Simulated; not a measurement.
Band structure of TiNi

```xyz
2
Lattice="3.0150 0.0000 0.0000 0.0000 3.0150 0.0000 0.0000 0.0000 3.0150" Properties=species:S:1:pos:R:3 pbc="T T T"
Ti    1.5075    1.5075    1.5075
Ni    0.0000    0.0000    0.0000
```

Atoms are numbered in the order listed.

The cell is COD entry 1100132, as deposited and not checked against the literature; nothing was relaxed.

Method: DFT, PBE, all-electron LAPW, scalar-relativistic.

Numerical set-up: a Γ-centred 12×12×12 k mesh, Fermi–Dirac smearing of 0.05 eV, basis error target 1 meV/atom, spin-polarised from start moments Ni2 1.5 μB (the moments died away, and the run ended non-magnetic).

Points in fractions of the reciprocal vectors of this cell: Γ (0, 0, 0), X (0, 0.5, 0), M (0.5, 0.5, 0), R (0.5, 0.5, 0.5). The path joins them by straight lines in the order Γ–X–M–Γ–R–X–R–M; legs that retrace an earlier one aren't tabulated. Energies are in eV from the Fermi level.

**Question.** Is there a gap?

**Answer.** none: bands cross the Fermi level, a metal.

**Question.** List the levels between -20 and 1.5 eV at the symmetry points.

**Answer.** 
Γ: -7.75, -3.78 (×2), -1.94 (×3), 0.43 (×2)
X: -4.28, -3.79, -2.67, -2.04 (×2), -1.64, -0.71, -0.62, 0.61 (×2)
M: -4.40, -3.82, -2.68 (×2), -1.25, -0.73, 0.41 (×2), 0.89
R: -2.76 (×3), -2.10 (×3), -1.23 (×2)

The run behind this (2 atoms in its input) took 32 s on one thread (processor not recorded). The program was a development build.
